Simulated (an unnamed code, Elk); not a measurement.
# Band structure of AgI

```
CELL_PARAMETERS angstrom
4.58000 0.00000 0.00000
-2.29000 3.96640 0.00000
0.00000 0.00000 7.51000
ATOMIC_POSITIONS crystal
Ag 0.33333 0.66667 0.00000
Ag 0.66667 0.33333 0.50000
I 0.33333 0.66667 0.37500
I 0.66667 0.33333 0.87500
```

Atom numbers follow the list: Ag1, Ag2, I3, I4.

The conventional cell has a = 4.580 Å, b = 4.580 Å, c = 7.510 Å, α = 90.00°, β = 90.00°, γ = 120.00°. Ag (atom 1) has 4 I at 2.81 to 2.82 Å as nearest neighbours. Around I (atom 3) lie 4 Ag at 2.81 to 2.82 Å.

The cell is COD entry 1011050, as deposited and not checked against the literature; nothing was relaxed. It is an old determination, and later ones may differ.

No spin–orbit coupling, which matters for the heavy atoms here.

All numbers below come from DFT, TB-mBJ exchange potential with LDA correlation, all-electron APW+lo, Dirac cores, scalar-relativistic bands in Elk 11.2.3 with local patches.

Sampling and basis: a Γ-centred 6×6×3 k mesh, Fermi–Dirac smearing of 0.0136 eV, R·Kmax = 8 on the mean sphere radius, lmax = 10, no spin polarisation; the energy settled, though the test on the potential was never met; the unnamed code's LAPW agrees with Elk's plain run of this crystal within 0.15 eV in the gap (where the two part, Elk's levels and gaps are left out).

Points in fractions of the reciprocal vectors of this cell: Γ (0, 0, 0), M (0.5, 0, 0), K (0.333, 0.333, 0), A (0, 0, 0.5), L (0.5, 0, 0.5), H (0.333, 0.333, 0.5). The path joins them by straight lines in the order Γ–M–K–Γ–A–L–H–A–L; legs that retrace an earlier one aren't tabulated. Energies are in eV from the top of the valence band.

Task: Is there a gap, and where are the band edges?

Result: 2.90 eV, direct at Γ.

Task: List the levels between -20 and 10 eV at the symmetry points.

Result: 
Γ: -12.56, -12.30, -3.97 (×3), -3.83 (×2), -3.76, -2.77 (×2), -2.69 (×2), -2.61, -0.62 (×2), -0.07, 0.00 (×2), 2.90, 3.90, 6.72 (×2), 6.78, 7.45 (×2), 8.53, 9.02 (×2)
M: -12.30, -12.21, -4.03, -3.82, -3.80, -3.61, -3.57, -3.52, -2.74, -2.71, -2.67, -2.64, -2.41, -2.27, -1.91, -1.58, -0.88, -0.63, 4.49, 4.61, 5.63, 6.93, 7.00, 8.10, 8.35
K: -12.23 (×2), -3.94, -3.74 (×2), -3.60, -3.42 (×2), -2.79 (×2), -2.78, -2.77, -2.29 (×2), -2.23, -1.32 (×2), -1.13, 5.27, 5.54 (×2), 7.47 (×2), 7.68, 8.79 (×2), 9.04
A: -12.43 (×2), -3.98 (×2), -3.91 (×4), -2.72 (×4), -1.40 (×2), -0.31 (×4), 3.98 (×2), 6.60 (×2), 6.90 (×4)
L: -12.25 (×2), -4.04 (×2), -3.68 (×2), -3.61 (×2), -2.68 (×2), -2.61 (×2), -2.45 (×2), -1.10 (×2), -1.09 (×2), 4.40 (×2), 5.71 (×2), 8.20 (×2), 8.46 (×2)
H: -12.23 (×2), -3.86 (×2), -3.80 (×2), -3.52 (×2), -2.79 (×2), -2.55 (×2), -2.44 (×2), -1.67 (×2), -1.02 (×2), 5.02 (×2), 6.55 (×2), 6.81 (×2), 8.80 (×2), 9.46 (×2)

Task: What is the character of the state at the top of the valence band on the path?

Result: I p 40 %, Ag d 38 % inside the spheres, with 20 % between them (or in higher l).

Task: What is the character of the state at the bottom of the conduction band on the path?

Result: Ag s 23 %, I s 16 % inside the spheres, with 61 % between them (or in higher l).

Time and hardware: 3 timed runs behind this (inputs of 4 atoms; 1 unconverged or failed). Wall time on one thread of Arm Neoverse V1 (where recorded), for example: unnamed code, 4.2 min. Time covers all that its run computed. Some hosts were shared, so the times are rough. The unnamed code was a development build.
